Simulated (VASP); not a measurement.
## YB2: density of states with PBE

Crystal: YB2.

```
CELL_PARAMETERS angstrom
3.29466 0.00000 0.00000
-1.64733 2.85326 0.00000
0.00000 0.00000 3.86017
ATOMIC_POSITIONS crystal
Y 0.00000 0.00000 0.00000
B 0.33333 0.66667 0.50000
B 0.66667 0.33333 0.50000
```

| Property | Result |
| --- | --- |
| Program | VASP 6.6.1 |
| Task | density of states |
| Functional | PBE |
| Potentials or basis | VASP PAW PBE potentials, release 64 (Y_sv, B) |
| Cutoff | 520 eV |
| k mesh | 15 × 15 × 12 |
| Occupations | gaussian, width 0.1 eV |
| Spin | no spin polarisation |
| Dipole correction | no |
| k mesh for the DOS | 23 × 23 × 18 |
| Occupations for the DOS | tetrahedron |
| Further INCAR settings | ALGO = Normal; EDIFF = 1e-06; NBANDS = 16 |

The valence electrons inside the program's atomic spheres are Y 10.03; B 1.79.

Levels at points of the mesh, in eV from the Fermi level:
| k point | band 7 | band 8 | band 9 | band 10 | band 11 | band 12 |
| --- | --- | --- | --- | --- | --- | --- |
| (0.00, 0.00, 0.00) | -0.66 | -0.66 | -0.63 | 5.30 | 5.37 | 5.37 |
| (0.00, 0.00, 0.50) | 0.37 | 0.37 | 2.75 | 2.75 | 2.96 | 2.96 |

States per cell in windows of 1 eV (zero at the Fermi level; states under -8 eV left out):
| from (eV) | total | Y1_d | B2_p | B3_p | Y1_p | B2_s | B3_s |
| --- | --- | --- | --- | --- | --- | --- | --- |
| -8.0 | 0.64 | 0.05 | 0.03 | 0.03 | 0.03 | 0.12 | 0.12 |
| -7.0 | 0.38 | 0.03 | 0.03 | 0.03 | 0.02 | 0.06 | 0.06 |
| -6.0 | 0.64 | 0.05 | 0.07 | 0.07 | 0.04 | 0.09 | 0.09 |
| -5.0 | 0.53 | 0.05 | 0.07 | 0.07 | 0.02 | 0.05 | 0.05 |
| -4.0 | 0.85 | 0.08 | 0.14 | 0.14 | 0.05 | 0.03 | 0.03 |
| -3.0 | 1.47 | 0.19 | 0.27 | 0.27 | 0.10 | 0.02 | 0.02 |
| -2.0 | 1.90 | 0.33 | 0.33 | 0.33 | 0.22 | 0.01 | 0.01 |
| -1.0 | 1.35 | 0.40 | 0.18 | 0.18 | 0.16 | 0.00 | 0.00 |
| 0.0 | 0.75 | 0.35 | 0.05 | 0.05 | 0.03 | 0.00 | 0.00 |
| 1.0 | 0.28 | 0.14 | 0.02 | 0.02 | 0.01 | 0.00 | 0.00 |
| 2.0 | 0.78 | 0.33 | 0.07 | 0.07 | 0.03 | 0.01 | 0.01 |
| 3.0 | 1.17 | 0.56 | 0.08 | 0.08 | 0.04 | 0.02 | 0.02 |
| 4.0 | 1.30 | 0.69 | 0.08 | 0.08 | 0.06 | 0.02 | 0.02 |
| 5.0 | 1.84 | 1.02 | 0.09 | 0.09 | 0.09 | 0.05 | 0.05 |
| 6.0 | 2.14 | 1.12 | 0.11 | 0.11 | 0.11 | 0.09 | 0.09 |
| 7.0 | 2.36 | 1.12 | 0.19 | 0.19 | 0.11 | 0.10 | 0.10 |

Wall time 4.4 min on 1 thread of Intel(R) Xeon(R) Platinum 8488C (Sapphire Rapids), on a shared host, peak memory 0.47 GiB.
